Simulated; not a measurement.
**Relaxing MgSiP2**

All numbers below come from DFT PBE, scalar-relativistic, plane waves, PAW. Cutoff 420 eV, Γ-centred k mesh, Gaussian smearing, no spin polarisation in the final step.

This is the end of a relaxation of cell and atoms.

```xyz
8
Lattice="-2.8749 2.8749 5.1307 2.8749 -2.8749 5.1307 2.8749 2.8749 -5.1307" Properties=species:S:1:pos:R:3 pbc="T T T"
Mg    0.0000    0.0000    5.1307
Mg    2.8749    0.0000    2.5653
Si    0.0000    0.0000    0.0000
Si    0.0000    2.8749    2.5653
P     1.1947    1.4374    1.2827
P    -1.4374    1.6802    3.8480
P     1.6802    1.4374    6.4134
P     4.3123    1.1947   -1.2827
```

Energies over the elements count from the elements' standard structures at the same level, with no empirical corrections.

(1) What space group does it have?

(2) What is its formation energy per atom?

(3) Is it a metal?

## Answers

(1) I-42d (No. 122). Conventional cell: a = 5.750 Å, c = 10.261 Å. Mg has 4 P at 2.56 Å; Si has 4 P at 2.27 Å; around P lie 2 Si at 2.27 Å and 2 Mg at 2.56 Å.

(2) -0.446 eV/atom.

(3) No, the gap on the 8×8×8 mesh is 1.38 eV.

The final run used a 8×8×8 mesh on its 8-atom cell and 0.02 eV smearing.

Cost: 3 runs of about 2.9 core-minutes in all, on Arm Neoverse V1 (shared hosts).